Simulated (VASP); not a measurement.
Runs of VASP 6.6.1 on Si. Symmetry: Fd-3m, No. 227, cubic system. Conventional cell: a = 5.437 Å, b = 5.437 Å, c = 5.437 Å, α = 90.00°, β = 90.00°, γ = 90.00°. Si (site symmetry -43m) is surrounded by 4 Si at 2.35 Å. 

```csv
task,level,cell,cutoff (eV),gap on the mesh (eV),pressure (GPa),relaxed volume (Å³/atom)
relaxation of cell and atoms,PBE,relaxed,600,(a),0.0,20.44
relaxation of cell and atoms,PBEsol,relaxed,480,0.46,0.0,20.07
single point,PBEsol,as given,520,0.46,(c),-
relaxation of cell and atoms,PBE+D3(BJ),relaxed,600,(b),0.0,19.90
relaxation of cell and atoms,PBEsol,relaxed,600,0.46,0.0,20.07
relaxation of cell and atoms,RPBE,relaxed,600,0.70,0.0,20.77
relaxation of cell and atoms,PBEsol,relaxed,580,0.46,0.0,20.07
relaxation of cell and atoms,PBEsol,relaxed,300,0.46,0.0,20.05
```

Alike in all rows: potentials or basis VASP PAW PBE potentials, release 64 (Si); no spin polarisation; k mesh 14 × 14 × 14; smearing gaussian 0.1 eV.

Task: Fill in the values left out.

Result: (a) 0.61; (b) 0.56; (c) -0.1.

Caveats: the PAW data sets were made with another functional, which shifts forces and pressure a little (some runs); the cell was measured hot, at 618 K (some runs); the cutoff is under 1.25 times the usual one of these potentials, so pressure, stress and relaxed cells hold a basis-set (Pulay) error (some runs).

A k mesh can miss the band edges.

Wall time of the runs with 2 atoms in the input: PBEsol cell relaxation (4 runs), 17 to 42 s each; PBE+D3(BJ) cell relaxation, 38 s; PBEsol single point, 40 s; PBE cell relaxation, 42 s; RPBE cell relaxation, 53 s. They ran on one MPI rank of Intel Xeon 6975P-C (Granite Rapids). Launch command: `mpirun -np 1 vasp_std > vasp.out`. This isn't a like-for-like benchmark. The hosts were shared with other jobs, which can slow a run.
